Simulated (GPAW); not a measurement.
# TiPd (Pm-3m) in GPAW: equation of state

Aim: energy against volume of TiPd in PBE, for its equilibrium volume and stiffness.

Everything below comes from runs of GPAW 26.7.0. Logs are shortened: lines on timing, memory, paths and dates and some standing lists are left out, and cuts for length are marked. The log counts tension as positive stress, the text compression.

### 1 Starting point

Symmetry: Pm-3m, No. 221, cubic system. Conventional cell: a = 3.180 Å, b = 3.180 Å, c = 3.180 Å, α = 90.00°, β = 90.00°, γ = 90.00°. Around Pd (site symmetry m-3m) lie 8 Ti at 2.75 Å. Around Ti (site symmetry m-3m) lie 8 Pd at 2.75 Å.

### 2 Equation of state, PBE

Contents of run.py:

```python
from ase import Atoms
from ase.eos import EquationOfState
from ase.io import Trajectory
from ase.units import GPa
from gpaw import GPAW, PW

atoms = Atoms(['Pd', 'Ti'],
              cell=[[3.18, 0.0, 0.0],
                    [0.0, 3.18, 0.0],
                    [0.0, 0.0, 3.18]],
              scaled_positions=[[0.0, 0.0, 0.0],
                                [0.5, 0.5, 0.5]],
              pbc=True)

traj = Trajectory('eos.traj', 'w')
volumes, energies = [], []
for x in [0.94, 0.96, 0.98, 1.0, 1.02, 1.04, 1.06]:
    a = atoms.copy()
    a.set_cell(atoms.cell * x**(1 / 3), scale_atoms=True)
    calc = GPAW(mode=PW(600),
                xc='PBE',
                kpts={'size': (8, 8, 8), 'gamma': True},
                occupations={'name': 'fermi-dirac', 'width': 0.05},
                nbands=27,
                convergence={'density': 1e-05, 'energy': 1e-05},
                maxiter=150,
                txt=f'eos-{x:.2f}.txt')
    a.calc = calc
    energies.append(a.get_potential_energy(force_consistent=True))
    volumes.append(a.get_volume())
    p = -a.get_stress()[:3].mean() / GPa
    calc.write(f'eos-{x:.2f}.gpw')
    traj.write(a)
    print(f'{x:.2f} {volumes[-1]:10.4f} A^3 {energies[-1]:14.6f} eV {p:9.3f} GPa', flush=True)

v0, e0, B = EquationOfState(volumes, energies, eos='birchmurnaghan').fit()
print(f'V0 = {v0:.4f} A^3, E0 = {e0:.6f} eV, B0 = {B / GPa:.2f} GPa')
```

Potentials or basis: GPAW PAW data sets (gpaw-data 1.2.1), pw.

The run is started by

```sh
$ OMP_NUM_THREADS=1 python run.py
```

The log of the run:

```text
__  _  _
 | _ |_)|_||  |
 |__||  | ||/\| - 26.7.0

Input parameters:
  mode=PW(ecut=600.0),
  convergence={'density': 1e-05, 'energy': 1e-05},
  kpts=MonkhorstPack(size=(8, 8, 8), gamma=True),
  maxiter=150,
  nbands=27,
  occupations=Occupations(name='fermi-dirac', width=0.05),
  xc=XC(name='PBE')

Diagonalizing LCAO Hamiltonian
Converting LCAO to pw mode
   .-------.
  /|       |
 * |       |
 | |  Ti   |
 | .-------.
 |/       /
 Pd------*

Atoms  # Å, Bohr magnetons
|   | symbol |        x |        y |        z |    initial magnetic moments |
|---|--------|----------|----------|----------|-----------------------------|
| 0 |     Pd | 0.000000 | 0.000000 | 0.000000 | ( 0.0000,  0.0000,  0.0000) |
| 1 |     Ti | 1.557542 | 1.557542 | 1.557542 | ( 0.0000,  0.0000,  0.0000) |

Unit cell  # Å
| periodic |        x |        y |        z |  lengths |    angles |
|----------|----------|----------|----------|----------|-----------|
|      yes | 3.115084 | 0.000000 | 0.000000 | 3.115084 | 90.000000 |
|      yes | 0.000000 | 3.115084 | 0.000000 | 3.115084 | 90.000000 |
|      yes | 0.000000 | 0.000000 | 3.115084 | 3.115084 | 90.000000 |

Number of symmetries: 48
Symmetry operations  # r_c * U_cc + t_c -> r_c
|    | kind |            matrix            |
|----|------|------------------------------|
|  0 |  E   |  1, 0, 0,  0, 1, 0,  0, 0, 1 |
|  1 |  σ   |  1, 0, 0,  0, 1, 0,  0, 0,-1 |
|  2 |  σ   |  1, 0, 0,  0, 0, 1,  0, 1, 0 |
|  3 |  C4  |  1, 0, 0,  0, 0, 1,  0,-1, 0 |
|  4 |  C4  |  1, 0, 0,  0, 0,-1,  0, 1, 0 |
|  5 |  σ   |  1, 0, 0,  0, 0,-1,  0,-1, 0 |
|  6 |  σ   |  1, 0, 0,  0,-1, 0,  0, 0, 1 |
|  7 |  C2  |  1, 0, 0,  0,-1, 0,  0, 0,-1 |
|  8 |  σ   |  0, 1, 0,  1, 0, 0,  0, 0, 1 |
|  9 |  C2  |  0, 1, 0,  1, 0, 0,  0, 0,-1 |
| 10 |  C3  |  0, 1, 0,  0, 0, 1,  1, 0, 0 |
| 11 |  S6  |  0, 1, 0,  0, 0, 1, -1, 0, 0 |
| 12 |  S6  |  0, 1, 0,  0, 0,-1,  1, 0, 0 |
| 13 |  C3  |  0, 1, 0,  0, 0,-1, -1, 0, 0 |
| 14 |  C4  |  0, 1, 0, -1, 0, 0,  0, 0, 1 |
| 15 |  S4  |  0, 1, 0, -1, 0, 0,  0, 0,-1 |
| 16 |  C3  |  0, 0, 1,  1, 0, 0,  0, 1, 0 |
| 17 |  S6  |  0, 0, 1,  1, 0, 0,  0,-1, 0 |
| 18 |  σ   |  0, 0, 1,  0, 1, 0,  1, 0, 0 |
| 19 |  C4  |  0, 0, 1,  0, 1, 0, -1, 0, 0 |
| 20 |  C2  |  0, 0, 1,  0,-1, 0,  1, 0, 0 |
| 21 |  S4  |  0, 0, 1,  0,-1, 0, -1, 0, 0 |
| 22 |  S6  |  0, 0, 1, -1, 0, 0,  0, 1, 0 |
| 23 |  C3  |  0, 0, 1, -1, 0, 0,  0,-1, 0 |
| 24 |  S6  |  0, 0,-1,  1, 0, 0,  0, 1, 0 |
| 25 |  C3  |  0, 0,-1,  1, 0, 0,  0,-1, 0 |
| 26 |  C4  |  0, 0,-1,  0, 1, 0,  1, 0, 0 |
| 27 |  σ   |  0, 0,-1,  0, 1, 0, -1, 0, 0 |
| 28 |  S4  |  0, 0,-1,  0,-1, 0,  1, 0, 0 |
| 29 |  C2  |  0, 0,-1,  0,-1, 0, -1, 0, 0 |
| 30 |  C3  |  0, 0,-1, -1, 0, 0,  0, 1, 0 |
| 31 |  S6  |  0, 0,-1, -1, 0, 0,  0,-1, 0 |
| 32 |  C4  |  0,-1, 0,  1, 0, 0,  0, 0, 1 |
| 33 |  S4  |  0,-1, 0,  1, 0, 0,  0, 0,-1 |
| 34 |  S6  |  0,-1, 0,  0, 0, 1,  1, 0, 0 |
| 35 |  C3  |  0,-1, 0,  0, 0, 1, -1, 0, 0 |
| 36 |  C3  |  0,-1, 0,  0, 0,-1,  1, 0, 0 |
| 37 |  S6  |  0,-1, 0,  0, 0,-1, -1, 0, 0 |
| 38 |  σ   |  0,-1, 0, -1, 0, 0,  0, 0, 1 |
| 39 |  C2  |  0,-1, 0, -1, 0, 0,  0, 0,-1 |
| 40 |  σ   | -1, 0, 0,  0, 1, 0,  0, 0, 1 |
| 41 |  C2  | -1, 0, 0,  0, 1, 0,  0, 0,-1 |
| 42 |  C2  | -1, 0, 0,  0, 0, 1,  0, 1, 0 |
| 43 |  S4  | -1, 0, 0,  0, 0, 1,  0,-1, 0 |
[... 65 lines left out ...]
    projectors
    | kind |    occ | energy [eV] | rcut [Å] |
    |------|--------|-------------|----------|
    |   5s |  0.000 |      -3.315 |    1.228 |
    |   4p |  6.000 |     -51.209 |    1.360 |
    |   5p |  0.000 |      -0.314 |    1.360 |
    |   4d | 10.000 |      -4.047 |    1.228 |
    |    s |        |      23.896 |    1.228 |
    |    d |        |      23.165 |    1.228 |

    Using partial waves for Pd as LCAO basis

  Ti:
    name:    Titanium
    Z:       22.0
    valence: 12
    core:    10
    charge:  0.0  # [|e|]
    compensation charges:
      type: gauss
      rc: 0.38  # [Å]
      lmax: 2
    cutoffs:
      filter: 2.23  # [Å]
      core: 1.02  # [Å]
    projectors
    | kind |    occ | energy [eV] | rcut [Å] |
    |------|--------|-------------|----------|
    |   3s |  2.000 |     -62.623 |    1.270 |
    |   4s |  2.000 |      -4.466 |    1.270 |
    |   3p |  6.000 |     -38.862 |    1.058 |
    |   4p |  0.000 |      -1.466 |    1.058 |
    |   3d |  2.000 |      -4.258 |    1.058 |
    |    d |        |      22.953 |    1.058 |

    Using partial waves for Ti as LCAO basis

Reference energy: -160451.505000  # eV

eigensolver:
  PPCG
  Converge bands: occupied
  niter=2

density mixing:
  MSR1-Mixer
  Pratt-step length: 0.05
  Maximum mixing coefficient: 0.75
  Old densities: 10
  SVD Regularization: 0.005
  Good broyden scale: 1.0
  Trust region scale: 1.0
  Backstep threshold: 4.0
  History deletion threshold: 6.0
  Fourier metric: weight=20.0, sigma=0.015

occupation numbers:
  Fermi-Dirac:
    width: 0.0500  # eV

poisson solver:
  ecut: 4800.0  # eV

xc functional:
  name: PBE with 2 nearest neighbor stencil

convergence criteria:
- Maximum integral of absolute [dens]ity change: 1e-05 electrons / valence electron
- Maximum [total energy] change in last 3 cyles: 1e-05 eV / valence electron
- Maximum integral of absolute [eigenst]ate change: 4e-08 eV^2 / valence electron
maximum number of iterations: 150

SCF iterations
|iter     | |      energy | eigst |  dens |
|---------|-|-------------|-------|-------|
|iter:   1| |  -16.767785 | +0.14 |       |
|iter:   2| |  -13.006066 | -1.53 | -0.66 |
|iter:   3| |  -12.081736 | -1.98 | -1.03 |
|iter:   4| |  -11.506450 | -1.64 | -1.20 |
|iter:   5| |  -11.444225 | -2.65 | -1.68 |
|iter:   6| |  -11.412442 | -3.43 | -1.89 |
|iter:   7| |  -11.410308 | -3.39 | -2.24 |
|iter:   8| |  -11.406490 | -4.19 | -2.34 |
|iter:   9| |  -11.406296 | -5.19 | -2.88 |
|iter:  10| |  -11.406311c| -6.52 | -3.59 |
|iter:  11| |  -11.406323c| -7.44c| -4.08 |
|iter:  12| |  -11.406323c| -8.43c| -5.22c|

Converged in 12 steps
Energy contributions relative to reference atoms: (reference = -160451.505000)

Energy contributions:
  Kinetic:           5.959539
  Coulomb:         -10.682940
  Zero:             -0.048724
  External:          0.000000
  Xc:               -6.619801
  Entropy:          -0.028795
  Spinorbit:         0.000000
  ----------------------------
  Free energy:     -11.420720
  Extrapolated:    -11.406323

dipole moment: (-9.340858, -9.340858, -9.340858)  # |e|*Ang

Fermi level: 10.464
Eigenvalues  # (at kpt = [0.000, 0.000, 0.000])
| band index |      eig [eV] | occ [0-2] |
|------------|---------------|-----------|
|          0 |       -46.939 |     2.000 |
|        ... |               |           |
|          5 |       -23.101 |     2.000 |
|          6 |       -23.101 |     2.000 |
|          7 |         2.893 |     2.000 |
|          8 |         4.963 |     2.000 |
|          9 |         4.963 |     2.000 |
|         10 |         7.284 |     2.000 |
[... 8 lines left out ...]
|         19 |        18.867 |     0.000 |
|         20 |        18.867 |     0.000 |
|        ... |               |           |
|         26 |        28.593 |     0.000 |

No gap
No difference between direct/indirect transitions

Stress tensor  # eV/Ang^3
|         x |         y |         z |
|-----------|-----------|-----------|
| -0.063515 |  0.000000 |  0.000000 |
|  0.000000 | -0.063515 |  0.000000 |
|  0.000000 |  0.000000 | -0.063515 |

# Writing to eos-0.94.gpw (mode='')
```

eos-0.96.txt:

```text
SCF iterations
|iter     | |      energy | eigst |  dens |
|---------|-|-------------|-------|-------|
|iter:   1| |  -16.761945 | +0.14 |       |
|iter:   2| |  -12.998253 | -1.52 | -0.66 |
|iter:   3| |  -12.120826 | -2.00 | -1.04 |
|iter:   4| |  -11.542296 | -1.64 | -1.19 |
|iter:   5| |  -11.478331 | -2.60 | -1.66 |
[... 45 lines left out ...]
|         19 |        18.430 |     0.000 |
|         20 |        18.430 |     0.000 |
|        ... |               |           |
|         26 |        28.164 |     0.000 |

No gap
No difference between direct/indirect transitions

Stress tensor  # eV/Ang^3
|         x |         y |         z |
|-----------|-----------|-----------|
| -0.038594 |  0.000000 |  0.000000 |
|  0.000000 | -0.038594 |  0.000000 |
|  0.000000 |  0.000000 | -0.038594 |

# Writing to eos-0.96.gpw (mode='')
```

It took 2.6 min on 1 thread of Arm Neoverse V1, shared host; peak memory 0.24 GiB.

Results:

```
Equilibrium volume                      : 16.07 Å³/atom
Bulk modulus                            : 151 GPa
Pressure derivative of the bulk modulus : 4.5
```

Energy against volume, from the lowest point:
| volume (Å³/atom) | energy (meV/atom) |
| --- | --- |
| 15.114 | 30.29 |
| 15.436 | 12.89 |
| 15.757 | 3.00 |
| 16.079 | 0.00 |
| 16.400 | 3.03 |
| 16.722 | 11.48 |
| 17.043 | 24.85 |
